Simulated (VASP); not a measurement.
TiRh:

```
CELL_PARAMETERS angstrom
3.11520 0.00000 0.00000
0.00000 3.11520 0.00000
0.00000 0.00000 3.11520
ATOMIC_POSITIONS crystal
Ti 0.50000 0.50000 0.50000
Rh 0.00000 0.00000 0.00000
```

The cell comes from a database or a generator and needn't be the stable form of this composition.

| Quantity | Value |
| --- | --- |
| Program | VASP 6.6.1 |
| Task | relaxation of cell and atoms |
| Functional | PBEsol |
| Potentials or basis | VASP PAW PBE potentials, release 64 (Ti_sv, Rh_pv) |
| Cutoff | 600 eV |
| k mesh | 8 × 8 × 8 |
| Occupations | fermi-dirac, width 0.05 eV |
| Spin | no spin polarisation |

At the start: pressure -8.1 GPa; volume 15.12 Å³/atom.

Problem. How do energy, volume and symmetry change on relaxing?

Solution. Over 3 steps the energy falls by 16.5 meV/atom and the volume is 14.50 Å³/atom (-4.1 %); space group Pm-3m (No. 221, to 0.05 Å).

Step by step:
```csv
step,energy change (eV),largest force (eV/Å),pressure (GPa),volume (Å³)
1,0.0000,0.0000,-8.09,30.23
2,0.0650,0.0000,17.05,27.01
3,-0.0330,0.0000,-0.20,29.00
```

Final structure:
```
Ti Rh
1.0
     3.07226    0.00000    0.00000
     0.00000    3.07226    0.00000
     0.00000    0.00000    3.07226
Ti Rh
1 1
Direct
  0.50000 0.50000 0.50000
  0.00000 0.00000 0.00000
```

Caveat: the PAW data sets were made with another functional, which shifts forces and pressure a little.

The PBEsol cell relaxation behind this (2 atoms in its input) took 28 s of wall time on one MPI rank of Intel Xeon 6975P-C (Granite Rapids). Command: `mpirun -np 1 vasp_std > vasp.out`. The host was shared, so the time is rough.
